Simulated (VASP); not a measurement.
HfGeTe under changes of volume

One of the cells (21.642 Å³/atom); the others are scaled copies at fixed shape and fractional positions:

```
Hf Te Ge
1.0
     3.89563    0.00000    0.00000
     0.00000    3.89563    0.00000
     0.00000    0.00000    8.55629
Hf Te Ge
2 2 2
Cartesian
  1.9478 0.0000 6.4942
  0.0000 1.9478 2.0621
  1.9478 0.0000 3.2514
  0.0000 1.9478 5.3049
  1.9478 1.9478 0.0000
  0.0000 0.0000 0.0000
```

| Property | Result |
| --- | --- |
| Program | VASP 6.6.1 |
| Functional | PBE |
| Potentials or basis | VASP PAW PBE potentials, release 64 (Hf_pv, Te, Ge_d) |
| Cutoff | 520 eV |
| k mesh | 7 × 7 × 3 |
| Occupations | fermi-dirac, width 0.05 eV |
| Spin | no spin polarisation |

| volume (Å³/atom) | energy over the lowest point (meV/atom) | pressure (GPa) | largest force (eV/Å) |
| --- | --- | --- | --- |
| 19.944 | 47.83 | 9.5 | 1.023 |
| 20.369 | 26.23 | 6.8 | 0.916 |
| 20.793 | 11.49 | 4.3 | 0.817 |
| 21.642 | 0.00 | 0.1 | 0.636 |
| 22.066 | 2.10 | -1.7 | 0.554 |
| 22.490 | ? | ? | ? |

Question: What does the run at 22.490 Å³/atom give?

Answer: Energy over the lowest point 8.73 meV/atom; pressure -3.3 GPa; largest force 0.475 eV/Å.

Worked out: A Birch-Murnaghan fit of order 3 (a polynomial in V^(-2/3)) to the other rows has its minimum at 21.67 Å³/atom with B0 = V·E''(V) = 97 GPa and B' = 4.1 at fixed shape and positions, which overstates the stiffness. It gives 8.79 meV/atom at 22.490 Å³/atom, against the run's 8.73, and -dE/dV = -3.3 GPa, against -3.3.

Energies are extrapolated to zero smearing.

Caveats: forces of over 1 eV/Å show positions far from the minimum, so gaps and moduli don't describe the material at rest (some runs).

Timing: 6 timed runs behind this (PBE equation of state; inputs of 6 atoms) needed 2 to 2.3 min of wall time each (median 2.1 min), on one MPI rank of AMD EPYC 7R13 (Zen 3). Launch command: `mpirun -np 1 vasp_std > vasp.out`. The hosts were shared, so the times are rough.
